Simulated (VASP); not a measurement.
Here is a VASP 6.6.1 calculation.

File INCAR:

```
  AGGAC = 1.0
  AGGAX = 1.0
  ALDAC = 0.0
  ALDAX = 1.0
  ALGO = Normal
  EDIFF = 1E-6
  EDIFFG = -0.01
  ENCUT = 600
  GGA = B5
  IBRION = 2
  ISIF = 3
  ISMEAR = -1
  IVDW = 11
  LASPH = True
  LCHARG = False
  LREAL = False
  LWAVE = False
  NELM = 60
  NSW = 40
  PREC = Accurate
  SIGMA = 0.05
  VDW_S6 = 1.0
  VDW_S8 = 1.682
  VDW_SR = 1.094
  VDW_SR8 = 1.0
```

KPOINTS

```
k-points
0
Gamma
  5 5 5
```

Contents of POSCAR:

```
ZrO2
1.0
    5.2600000000      0.0000000000      0.0000000000
    0.0000000000      5.0680000000      0.0000000000
    0.0000000000      0.0000000000      5.0770000000
Zr O
4 8
Direct
    0.5300000000      0.7330000000      0.2500000000
    0.4700000000      0.2670000000      0.7500000000
    0.0300000000      0.2670000000      0.2500000000
    0.9700000000      0.7330000000      0.7500000000
    0.7290000000      0.4630000000      0.5000000000
    0.2710000000      0.5370000000      0.0000000000
    0.2290000000      0.5370000000      0.5000000000
    0.7710000000      0.4630000000      0.0000000000
    0.8610000000      0.9320000000      0.3940000000
    0.1390000000      0.0680000000      0.8940000000
    0.3610000000      0.0680000000      0.3940000000
    0.6390000000      0.9320000000      0.8940000000
```

Potentials or basis: VASP PAW PBE potentials, release 64 (Zr_sv, O).

Launch:

```bash
$ cat potpaw_PBE.64/Zr_sv/POTCAR potpaw_PBE.64/O/POTCAR > POTCAR
$ mpirun -np 1 vasp_std > vasp.out
```

(1) What does it give for the space group after relaxing (to 0.05 Å)?

(2) Estimate the band gap on the k mesh.

(3) What does it give for the relaxed volume?

Answers

(1) Pca2_1 (No. 29).

(2) 3.85 eV, indirect (least direct gap 4.01 eV).

(3) 11.70 Å³/atom.

Caveat: the PAW data sets were made with another functional, which shifts forces and pressure a little; an odd mesh through Γ misses points on the zone boundary, where band edges often lie.

The BLYP+D3 cell relaxation behind this (12 atoms in its input) took 21 min of wall time on one MPI rank of Intel Xeon 6975P-C (Granite Rapids). The host was shared with other jobs.
